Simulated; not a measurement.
Ge2Mo: the effect of functional

Ge2Mo:

```
CELL_PARAMETERS angstrom
-1.62621 1.62621 4.00963
1.62621 -1.62621 4.00963
1.62621 1.62621 -4.00963
ATOMIC_POSITIONS crystal
Mo 0.00000 0.00000 0.00000
Ge 0.33833 0.33833 0.00000
Ge 0.66167 0.66167 0.00000
```

The cell comes from a database or a generator and needn't be the stable form of this composition.

The cell isn't the ideal one: volume scaled by 0.94.

Alike in all runs:

| Item | Value |
| --- | --- |
| Program | unnamed code |
| Task | single point |
| Potentials or basis | built-in PAW |
| k mesh | 11 × 11 × 11 |
| Occupations | fermi-dirac, width 0.05 eV |
| Spin | no spin polarisation |

| functional | cutoff | pressure (GPa) | largest force (eV/Å) |
| --- | --- | --- | --- |
| LDA | 420 eV (not typed: the program's choice for these potentials) | 5.9 | 0.18 |
| PBEsol | 420 eV (not typed: the program's choice for these potentials) | 10.0 | 0.26 |
| r2SCAN | 500 eV (not typed: the program's choice for these potentials) | ? | ? |

Problem. What does the run with functional r2SCAN give?

Solution. Pressure 12.9 GPa; largest force 0.21 eV/Å.

Caveats: the PAW data sets come from PBE, with cores solved anew for the run's functional, which leaves a small shift of forces and pressure.

Runs at the PBE level aren't shown here.

Wall-clock times with 3 atoms in the input: LDA single point, 6.5 s; PBEsol single point, 7.3 s; r2SCAN single point, 20 s. They ran on one thread of Intel Xeon at 2.3 GHz. Launch command: `dft run input.yaml --threads 1 --pin off --max-ram 3584MiB --backend cpu --events-out ev --progress --plain --runs-dir out`. Each time covers all that its run computed. The hosts were shared, and the program was a development build.
